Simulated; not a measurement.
Input deck for the program, then the block of the output on the nuclei.

The cell is a Materials Project structure (computed, not necessarily an observed phase), taken as it stands.

```yaml
crystal:
  lattice:
    - [4.3794261597, 2.5284628722, 7.2894604506]
    - [-4.3794261597, 2.5284628722, 7.2894604506]
    - [0.0, -5.0569257444, 7.2894604506]
  atoms:
    - { symbol: Ti, position: [0.350414, 0.350414, 0.350414] }
    - { symbol: Ti, position: [0.140573, 0.140573, 0.140573] }
    - { symbol: Ti, position: [0.659295, 0.659295, 0.659295] }
    - { symbol: Bi, position: [0.977005, 0.977005, 0.977005] }
    - { symbol: Bi, position: [0.502675, 0.502675, 0.502675] }
    - { symbol: P, position: [0.062078, 0.454171, 0.751202] }
    - { symbol: P, position: [0.454171, 0.751202, 0.062078] }
    - { symbol: P, position: [0.751202, 0.062078, 0.454171] }
    - { symbol: P, position: [0.266738, 0.956434, 0.520405] }
    - { symbol: P, position: [0.520405, 0.266738, 0.956434] }
    - { symbol: P, position: [0.956434, 0.520405, 0.266738] }
    - { symbol: O, position: [0.515092, 0.703198, 0.883243] }
    - { symbol: O, position: [0.703198, 0.883243, 0.515092] }
    - { symbol: O, position: [0.883243, 0.515092, 0.703198] }
    - { symbol: O, position: [0.046515, 0.273531, 0.928222] }
    - { symbol: O, position: [0.242097, 0.382115, 0.593963] }
    - { symbol: O, position: [0.082489, 0.600894, 0.76715] }
    - { symbol: O, position: [0.273531, 0.928222, 0.046515] }
    - { symbol: O, position: [0.382115, 0.593963, 0.242097] }
    - { symbol: O, position: [0.593963, 0.242097, 0.382115] }
    - { symbol: O, position: [0.216096, 0.987123, 0.36213] }
    - { symbol: O, position: [0.102595, 0.952848, 0.703276] }
    - { symbol: O, position: [0.36213, 0.216096, 0.987123] }
    - { symbol: O, position: [0.600894, 0.76715, 0.082489] }
    - { symbol: O, position: [0.928222, 0.046515, 0.273531] }
    - { symbol: O, position: [0.76715, 0.082489, 0.600894] }
    - { symbol: O, position: [0.434329, 0.767671, 0.54776] }
    - { symbol: O, position: [0.54776, 0.434329, 0.767671] }
    - { symbol: O, position: [0.703276, 0.102595, 0.952848] }
    - { symbol: O, position: [0.987123, 0.36213, 0.216096] }
    - { symbol: O, position: [0.767671, 0.54776, 0.434329] }
    - { symbol: O, position: [0.952848, 0.703276, 0.102595] }
    - { symbol: O, position: [0.106964, 0.463376, 0.341452] }
    - { symbol: O, position: [0.341452, 0.106964, 0.463376] }
    - { symbol: O, position: [0.463376, 0.341452, 0.106964] }
kpoints:
  mp_grid: { grid: [3, 3, 3] }
scf:
  occupations: { method: fermi_dirac, width: 0.02 }
hamiltonian:
  xc: pbe
  pseudopotentials: { kind: paw }
output:
  forces: true
  stress: true
  populations: true
  efg:
    quadrupole_moments_barn: { Ti: 0.247, Bi: -0.516, O: -0.02558 }
    contact_densities: true
  write_density: true
  write_potential: true
  elf: true
  volumetric_format: npy
```

```sh
dft run input.yaml --threads 1 --pin off --max-ram 2560MiB --backend cpu --events-out ev --progress --plain --runs-dir out
```

Of the output, the block on the nuclei alone is shown; the set-up, the SCF iterations, energies, forces and stress are cut. One atom of each set with nearly equal values is shown.

```
--- PAW observables at the nuclei: V_zz in 10²¹ V/m², potentials from the cell's mean, atoms counted from 1 ---
  atom   1  Ti V_zz =    +0.563108   η = 0.0000   by run symmetry: allowed   C_q = +3.3631 MHz
            electrostatic potential = -2522.800972 V   contact ρ = 56792.516132 e/Å³
  atom   2  Ti V_zz =    +0.110211   η = 0.0000   by run symmetry: allowed   C_q = +0.6582 MHz
            electrostatic potential = -2522.082700 V   contact ρ = 56791.442109 e/Å³
  atom   3  Ti V_zz =    +0.455914   η = 0.0000   by run symmetry: allowed   C_q = +2.7229 MHz
            electrostatic potential = -2521.954606 V   contact ρ = 56790.719441 e/Å³
  atom   4  Bi V_zz =    -4.317536   η = 0.0000   by run symmetry: allowed   C_q = +53.8691 MHz
            electrostatic potential = -17822.970860 V   contact ρ = 17906861.888255 e/Å³
  atom   5  Bi V_zz =   -29.937263   η = 0.0000   by run symmetry: allowed   C_q = +373.5220 MHz
            electrostatic potential = -17822.572614 V   contact ρ = 17906951.010652 e/Å³
  atom   6  P  V_zz =    -5.260193   η = 0.3231   by run symmetry: allowed
            electrostatic potential = -1489.214844 V   contact ρ = 16008.240771 e/Å³
  atom   9  P  V_zz =    -1.526621   η = 0.4367   by run symmetry: allowed
            electrostatic potential = -1488.662406 V   contact ρ = 16006.981436 e/Å³
  atom  12  O  V_zz =    +9.817918   η = 0.0643   by run symmetry: allowed   C_q = -6.0726 MHz
            electrostatic potential = -619.915291 V   contact ρ = 2156.319085 e/Å³
  atom  15  O  V_zz =    +9.126542   η = 0.4813   by run symmetry: allowed   C_q = -5.6450 MHz
            electrostatic potential = -620.371878 V   contact ρ = 2156.494618 e/Å³
  atom  16  O  V_zz =    +9.066600   η = 0.4042   by run symmetry: allowed   C_q = -5.6079 MHz
            electrostatic potential = -620.406715 V   contact ρ = 2156.352405 e/Å³
  atom  17  O  V_zz =    +7.290766   η = 0.1355   by run symmetry: allowed   C_q = -4.5095 MHz
            electrostatic potential = -621.915804 V   contact ρ = 2159.082006 e/Å³
  atom  21  O  V_zz =   +10.010598   η = 0.1594   by run symmetry: allowed   C_q = -6.1918 MHz
            electrostatic potential = -620.304041 V   contact ρ = 2156.021738 e/Å³
  atom  22  O  V_zz =   +11.579548   η = 0.1348   by run symmetry: allowed   C_q = -7.1622 MHz
            electrostatic potential = -620.534270 V   contact ρ = 2156.547618 e/Å³
  atom  27  O  V_zz =    -9.270358   η = 0.9487   by run symmetry: allowed   C_q = +5.7339 MHz
            electrostatic potential = -619.947893 V   contact ρ = 2156.343566 e/Å³
  atom  33  O  V_zz =    +9.377840   η = 0.0856   by run symmetry: allowed   C_q = -5.8004 MHz
            electrostatic potential = -620.513564 V   contact ρ = 2155.894323 e/Å³
```

Hardware: 1 thread of Arm Neoverse V1 (aarch64; 8 cores open to the job, memory cap 2.5 GiB, no GPU), a shared host with a load of 0.6 a core. Wall time 2.4 min, CPU time 2.4 min, peak memory 1 GiB.

The largest force is 0.4 eV/Å, so the atoms aren't at the calculated equilibrium and relaxing them would move these values. Spin–orbit coupling is left out, which by the program's warning shifts gradients at and beside heavy atoms such as Bi by some per cent, and by up to a factor of two.
